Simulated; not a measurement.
RbNbWO6 (Imma) from a database of computed structures at its r2SCAN geometry, run at 3 levels of theory. Spin-unpolarised throughout; all numbers are computed.

The r2SCAN input:
```yaml
crystal:
  lattice:
    - [-3.6464960493, 3.67703818, 5.1938345028]
    - [3.6464960493, -3.67703818, 5.1938345028]
    - [3.6464960493, 3.67703818, -5.1938345028]
  atoms:
    - { symbol: Rb, position: [0.1167300858, 0.8667300858, 0.25] }
    - { symbol: Rb, position: [0.8832699142, 0.1332699142, 0.75] }
    - { symbol: Nb, position: [0.0, 0.5, 0.5] }
    - { symbol: Nb, position: [0.5, 0.5, 0.0] }
    - { symbol: W, position: [0.5, 0.5, 0.5] }
    - { symbol: W, position: [0.5, 0.0, 0.0] }
    - { symbol: O, position: [0.5579795758, 0.8079795758, 0.75] }
    - { symbol: O, position: [0.185645155, 0.435645155, 0.75] }
    - { symbol: O, position: [0.5600047695, 0.8181482499, 0.1229003138] }
    - { symbol: O, position: [0.1952479361, 0.4371044557, 0.3770996862] }
    - { symbol: O, position: [0.1952479361, 0.8181482499, 0.7581434804] }
    - { symbol: O, position: [0.5600047695, 0.4371044557, 0.7418565196] }
    - { symbol: O, position: [0.4420204242, 0.1920204242, 0.25] }
    - { symbol: O, position: [0.814354845, 0.564354845, 0.25] }
    - { symbol: O, position: [0.4399952305, 0.1818517501, 0.8770996862] }
    - { symbol: O, position: [0.8047520639, 0.5628955443, 0.6229003138] }
    - { symbol: O, position: [0.8047520639, 0.1818517501, 0.2418565196] }
    - { symbol: O, position: [0.4399952305, 0.5628955443, 0.2581434804] }
kpoints:
  mp_grid: { grid: [6, 6, 6] }
  band_path:
    path:
      - [0.0, 0.0, 0.0]
      - [0.5, 0.5, -0.5]
      - [0.3732296711, 0.6267703289, -0.3732296711]
      - [-0.3732296711, 0.3732296711, 0.3732296711]
      - [0.3753025973, -0.3753025973, 0.3753025973]
      - [0.6246974027, 0.3753025973, -0.3753025973]
      - [0.0, 0.5, 0.0]
      - [0.25, 0.25, 0.25]
      - [0.5, 0.0, 0.0]
      - [0.34375, -0.34375, 0.34375]
      - [0.0, 0.3333333333, 0.3333333333]
    npoints: 1
hamiltonian:
  xc: r2scan
scf:
  occupations: { method: fixed }
  n_extra_bands: 8
output:
  forces: true
  stress: true
  eigenvalues: true
```

Main results, then, where recorded, the levels near the gap in eV from the Fermi energy (columns number the bands from 0), one row a point of the path (Γ, X, F₂, Σ₀, Y₀, U₀, R, W, S, Γ–Y₀ (0.92), (0, 1/3, 1/3)):
```
Crystal: 18 atoms, lattice volume = 278.562 Å³
Symmetry: 8 space group operations
Space group: Imma (ITA 74)
```
```
Basis set: ecut = 500 eV, 7067 PW (Γ)
Bands: 80, of which v1, the nominal top of the filled ones, is band 72 counted from 1 (71 counted from 0)
k-points: 46 of 216
Free energy (F): -43316.527200 eV
Fermi energy:    5.581028 eV
--- Forces (eV/Å), atoms counted from 1 ---
  atom   1  Rb      0.00000      0.00000      0.00081
  atom   2  Rb      0.00000      0.00000    -0.00081
  atom   3  Nb      0.00000      0.00000      0.00000
  atom   4  Nb      0.00000      0.00000      0.00000
  atom   5  W       0.00000      0.00000      0.00000
  atom   6  W       0.00000      0.00000      0.00000
  atom   7  O       0.00000      0.00000    -0.00198
  atom   8  O       0.00000      0.00000    -0.00155
  atom   9  O     -0.00005      0.00022    -0.00131
  atom  10  O       0.00005    -0.00022    -0.00131
  atom  11  O     -0.00005    -0.00022    -0.00131
  atom  12  O       0.00005      0.00022    -0.00131
  atom  13  O       0.00000      0.00000      0.00198
  atom  14  O       0.00000      0.00000      0.00155
  atom  15  O       0.00005    -0.00022      0.00131
  atom  16  O     -0.00005      0.00022      0.00131
  atom  17  O       0.00005      0.00022      0.00131
  atom  18  O     -0.00005    -0.00022      0.00131
--- Stress (GPa, compression-positive) ---
       -0.002007       0.000000       0.000000
        0.000000       0.011576       0.000000
        0.000000       0.000000       0.007633
  P = ⅓ Tr σ = 0.0057 GPa (0.057 kbar)
```
```tsv
band_68	band_69	band_70	band_71	band_72	band_73	band_74
-0.756	-0.532	-0.519	-0.375	3.140	3.197	3.282
-0.330	-0.202	-0.148	-0.046	3.373	3.508	3.967
-0.340	-0.276	-0.224	-0.066	3.321	3.413	3.982
-0.340	-0.276	-0.224	-0.066	3.321	3.413	3.982
-0.414	-0.341	-0.181	-0.010	3.396	3.498	3.771
-0.414	-0.341	-0.181	-0.010	3.396	3.498	3.771
-0.401	-0.346	-0.305	-0.129	3.533	3.608	3.655
-0.402	-0.402	-0.072	-0.072	3.455	3.455	3.778
-0.239	-0.197	-0.170	-0.132	3.290	3.459	3.487
-0.426	-0.422	-0.139	0.000	3.403	3.496	3.728
-0.407	-0.356	-0.174	-0.036	3.354	3.585	3.730
```

The r2SCAN gap is indirect, 3.14 eV (Γ–Y₀ (0.92 of the way from Γ) to Γ), below the direct gap of 3.39 eV at F₂.

HSE06. Against the first input these blocks differ (the band path and keys that only write files left aside):
```yaml
kpoints:
  mp_grid: { grid: [4, 4, 4] }
hamiltonian:
  xc: hse06
```

```
Basis set: ecut = 420 eV, 5509 PW (Γ)
Bands: 80, of which v1, the nominal top of the filled ones, is band 72 counted from 1 (71 counted from 0)
k-points: 18 of 64
Exchange kernel: α = 0.2500, screened, ω = 0.2079 Å⁻¹, Wigner–Seitz truncation, v(0) = 1046.9235 eV·Å³, q-mesh 4×4×4
hybrid outer 1: dexx = +9.222e-2 eV, tail = 1.30e-4 eV
hybrid outer 2: dexx = +6.757e-6 eV, tail = 3.79e-8 eV, Δε = 3.39e-3 eV, ΔF = 1.52e-2 eV/Å
hybrid outer 3: dexx = +2.551e-9 eV, tail = 2.53e-9 eV, Δε = 9.09e-5 eV, ΔF = 4.92e-5 eV/Å
Free energy (F): -43239.443459 eV
Fermi energy:    4.842449 eV
--- Forces (eV/Å), atoms counted from 1 ---
  atom   1  Rb      0.00000      0.00000      0.00187
  atom   2  Rb      0.00000      0.00000    -0.00187
  atom   3  Nb      0.00000      0.00000      0.00000
  atom   4  Nb      0.00000      0.00000      0.00000
  atom   5  W       0.00000      0.00000      0.00000
  atom   6  W       0.00000      0.00000      0.00000
  atom   7  O       0.00000      0.00000    -0.14405
  atom   8  O       0.00000      0.00000      0.20557
  atom   9  O     -0.09544    -0.15468      0.04509
  atom  10  O       0.09544      0.15468      0.04509
  atom  11  O     -0.09544      0.15468      0.04509
  atom  12  O       0.09544    -0.15468      0.04509
  atom  13  O       0.00000      0.00000      0.14405
  atom  14  O       0.00000      0.00000    -0.20557
  atom  15  O       0.09544      0.15468    -0.04509
  atom  16  O     -0.09544    -0.15468    -0.04509
  atom  17  O       0.09544    -0.15468    -0.04509
  atom  18  O     -0.09544      0.15468    -0.04509
--- Stress (GPa, compression-positive) ---
       -1.732514       0.000000       0.000000
        0.000000      -2.265095       0.000000
        0.000000       0.000000      -2.026758
  P = ⅓ Tr σ = -2.0081 GPa (-20.081 kbar)
```
```tsv
band_68	band_69	band_70	band_71	band_72	band_73	band_74
-0.701	-0.488	-0.484	-0.369	4.136	4.203	4.303
-0.312	-0.179	-0.087	0.000	4.387	4.548	5.020
-0.311	-0.256	-0.179	-0.015	4.336	4.448	5.033
-0.311	-0.256	-0.179	-0.015	4.336	4.448	5.033
-0.373	-0.315	-0.144	0.040	4.408	4.533	4.816
-0.373	-0.315	-0.144	0.040	4.408	4.533	4.816
-0.359	-0.298	-0.267	-0.097	4.564	4.639	4.701
-0.373	-0.373	-0.027	-0.027	4.486	4.486	4.822
-0.207	-0.158	-0.135	-0.069	4.298	4.491	4.514
-0.400	-0.378	-0.105	0.050	4.414	4.531	4.769
-0.384	-0.319	-0.128	0.013	4.377	4.621	4.772
```

HSE06 gives an indirect gap of 4.09 eV, from Γ–Y₀ (0.92 of the way from Γ) to Γ; the least direct gap is 4.35 eV at F₂. With the atoms held, the mean pressure is -2.0 GPa (compression positive). (The program warns that its thresholds are loose for a hybrid's stress.)

Question: In the first input these blocks are replaced (the band path and keys that only write files left aside):
```yaml
kpoints:
  mp_grid: { grid: [4, 4, 4] }
hamiltonian:
  xc: pbe0
```
What comes out?

Answer:
```
Basis set: ecut = 420 eV, 5509 PW (Γ)
Bands: 80, of which v1, the nominal top of the filled ones, is band 72 counted from 1 (71 counted from 0)
k-points: 18 of 64
Exchange kernel: α = 0.2500, full range, Wigner–Seitz truncation, v(0) = 23658.0321 eV·Å³, q-mesh 4×4×4
hybrid outer 1: dexx = +1.263e-1 eV, tail = 2.19e-4 eV
hybrid outer 2: dexx = +1.388e-5 eV, tail = 5.88e-8 eV, Δε = 7.38e-3 eV, ΔF = 1.44e-2 eV/Å
hybrid outer 3: dexx = +4.739e-9 eV, tail = 3.65e-9 eV, Δε = 9.33e-5 eV, ΔF = 6.29e-5 eV/Å
Free energy (F): -43234.542945 eV
Fermi energy:    4.457186 eV
--- Forces (eV/Å), atoms counted from 1 ---
  atom   1  Rb      0.00000      0.00000      0.00003
  atom   2  Rb      0.00000      0.00000    -0.00003
  atom   3  Nb      0.00000      0.00000      0.00000
  atom   4  Nb      0.00000      0.00000      0.00000
  atom   5  W       0.00000      0.00000      0.00000
  atom   6  W       0.00000      0.00000      0.00000
  atom   7  O       0.00000      0.00000    -0.13950
  atom   8  O       0.00000      0.00000      0.20490
  atom   9  O     -0.09377    -0.15313      0.04516
  atom  10  O       0.09377      0.15313      0.04516
  atom  11  O     -0.09377      0.15313      0.04516
  atom  12  O       0.09377    -0.15313      0.04516
  atom  13  O       0.00000      0.00000      0.13950
  atom  14  O       0.00000      0.00000    -0.20490
  atom  15  O       0.09377      0.15313    -0.04516
  atom  16  O     -0.09377    -0.15313    -0.04516
  atom  17  O       0.09377    -0.15313    -0.04516
  atom  18  O     -0.09377      0.15313    -0.04516
--- Stress (GPa, compression-positive) ---
       -1.718325       0.000000       0.000000
        0.000000      -2.272902       0.000000
        0.000000       0.000000      -2.027085
  P = ⅓ Tr σ = -2.0061 GPa (-20.061 kbar)
```
```tsv
band_68	band_69	band_70	band_71	band_72	band_73	band_74
-0.695	-0.481	-0.476	-0.361	4.883	4.948	5.053
-0.321	-0.184	-0.089	0.000	5.139	5.302	5.774
-0.314	-0.262	-0.185	-0.016	5.084	5.198	5.788
-0.314	-0.262	-0.185	-0.016	5.084	5.198	5.788
-0.374	-0.318	-0.152	0.035	5.161	5.286	5.567
-0.374	-0.318	-0.152	0.035	5.161	5.286	5.567
-0.359	-0.297	-0.274	-0.097	5.315	5.393	5.455
-0.378	-0.378	-0.034	-0.034	5.235	5.235	5.576
-0.217	-0.158	-0.144	-0.066	5.049	5.244	5.265
-0.408	-0.379	-0.112	0.045	5.168	5.285	5.520
-0.390	-0.323	-0.134	0.008	5.125	5.375	5.523
```
PBE0 gives an indirect gap of 4.84 eV, from Γ–Y₀ (0.92 of the way from Γ) to Γ; the least direct gap is 5.10 eV at F₂. The mean pressure at these positions is -2.0 GPa, compression counted positive. The stress of a hybrid is loosely converged here.

The hybrids run on coarser meshes, which limits their stresses and small splittings of levels.

Totals of different functionals can't be compared.

Spin-orbit coupling is left out, which matters wherever the heavy atoms make up the band edges.

Wall-clock times with 18 atoms in the input: PBE band structure, 11 s; r2SCAN single point, 12 s; r2SCAN relaxation, 14 s; PBE relaxation, 16 s; PBE0 single point, 2.1 min; HSE06 single point, 2.5 min. They ran on one NVIDIA H100 GPU, with 4 threads of AMD EPYC 7R13 (Zen 3). Each time covers all that its run computed. The hosts were shared, and the program was a development build.
